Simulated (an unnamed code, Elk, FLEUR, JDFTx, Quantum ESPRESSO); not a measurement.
# Fitting the LDA energy curve of HfC

```
CELL_PARAMETERS angstrom
0.00000 2.32500 2.32500
2.32500 0.00000 2.32500
2.32500 2.32500 0.00000
ATOMIC_POSITIONS crystal
Hf 0.50000 0.50000 0.50000
C 0.00000 0.00000 0.00000
```

The cell was scaled at fixed shape and fractions and run with Elk, all-electron APW+lo, large basis; LDA, k mesh 10 × 10 × 10 on the cell of 2 atoms, fermi-dirac occupations of 0.05 eV, no spin polarisation, no spin-orbit coupling. Energies are those that the program minimises, any entropy of the smearing included. For a metal such a mesh isn't converged to the digits shown.

```csv
V (Å³/atom),energy over the lowest row (meV/atom)
11.8140,0.67
12.0654,0.00
12.3167,7.58
12.5681,22.59
12.8194,44.30
13.0708,?
13.3222,105.23
```

Fit the third-order Birch-Murnaghan form, give V0, B0 and B′, and predict the energy left open.

With y = (V0/V)^(2/3), E = E0 + (9 V0 B0/16) [(y - 1)³ B′ + (y - 1)² (6 - 4y)]. Least squares through the rows shown give V0 = 11.9581 Å³/atom, E0 = -0.77 meV, B0 = 261.4 GPa (1 eV/Å³ = 160.218 GPa) and B′ = 4.00, with a largest miss of 0.03 meV. At V = 13.0708 the form with these constants gives 72.02 meV; the run gave 72.04 meV an atom. Other set-ups at this level, from all their volumes (Å³/atom, GPa): FLEUR, all-electron, FLAPW: V0 11.951, B0 261.2; JDFTx, PseudoDojo-SR-LDA-0.4.1-standard: V0 11.872, B0 267.6; the unnamed code, all-electron LAPW, scalar-relativistic: V0 11.957, B0 261.4; Quantum ESPRESSO, PseudoDojo 0.4.1 SR LDA standard: V0 11.872, B0 267.6.

Wall-clock times with 2 atoms in the input, where recorded: LDA equation of state in the unnamed code, 2.9 min on one thread of AMD EPYC 7571. The times give a sense of scale. The hosts were shared, and the unnamed code was a development build. The version of Quantum ESPRESSO was 7.5.
